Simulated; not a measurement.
Crystal: I.

```
I
1.0
     3.63503   -2.39502    0.00000
     3.63503    2.39502    0.00000
     0.00000    0.00000    9.79344
I
4
Direct
  0.64930 0.35070 0.38440
  0.14930 0.85070 0.11560
  0.35070 0.64930 0.61560
  0.85070 0.14930 0.88440
```

| Quantity | Value |
| --- | --- |
| Program | unnamed code |
| Task | relaxation of cell and atoms |
| Functional | PBE |
| Potentials or basis | built-in PAW |
| Cutoff | 420 eV (not typed: the program's choice for these potentials) |
| k mesh | 5 × 5 × 3 |
| Occupations | fermi-dirac, width 0.05 eV |
| Spin | no spin polarisation |

At the start: volume 42.63 Å³/atom.

Problem. Where does the relaxation end?

Solution. It ends after 14 steps and the volume is 51.00 Å³/atom (+19.6 %); space group Cmce (No. 64, to 0.05 Å).

Step by step:
```
step  energy change (eV)  largest force (eV/Å)  volume (Å³)
   1              0.0000                0.8565       170.52
   2             -0.1261                0.1512       176.66
   3             -0.1616                0.0578       180.43
   4             -0.1814                0.0228       182.46
   5             -0.1867                0.0187       186.12
   6             -0.1879                0.0135       186.63
   7             -0.1885                0.0037       188.55
   8             -0.1964                0.0037       188.55
   9             -0.1993                0.0423       191.80
  10             -0.2046                0.0145       199.17
  11             -0.2052                0.0122       203.88
  12             -0.2053                0.0090       204.89
  13             -0.2054                0.0027       203.98
  14             -0.2068                0.0027       203.98
```

Final structure:
```
I
1.0
     4.49165   -2.30676    0.00000
     4.49165    2.30676    0.00000
     0.00000    0.00000    9.84371
I
4
Direct
  0.65817 0.34183 0.37796
  0.15817 0.84183 0.12204
  0.34183 0.65817 0.62204
  0.84183 0.15817 0.87796
```

Caveat: the volume moved by over 15 %; the plane-wave basis is chosen anew once the cell has moved, so the energies of steps on either side of that aren't comparable.

Time and hardware: the PBE cell relaxation behind this (4 atoms in its input) took 49 s of wall time on 2 threads of Arm Neoverse V2, with a peak memory of 0.5 GiB. Launch command: `dft run input.yaml --threads 2 --pin off --max-ram 5632MiB --backend cpu --events-out ev --progress --plain --runs-dir out`. The host was shared, and the program was a development build.
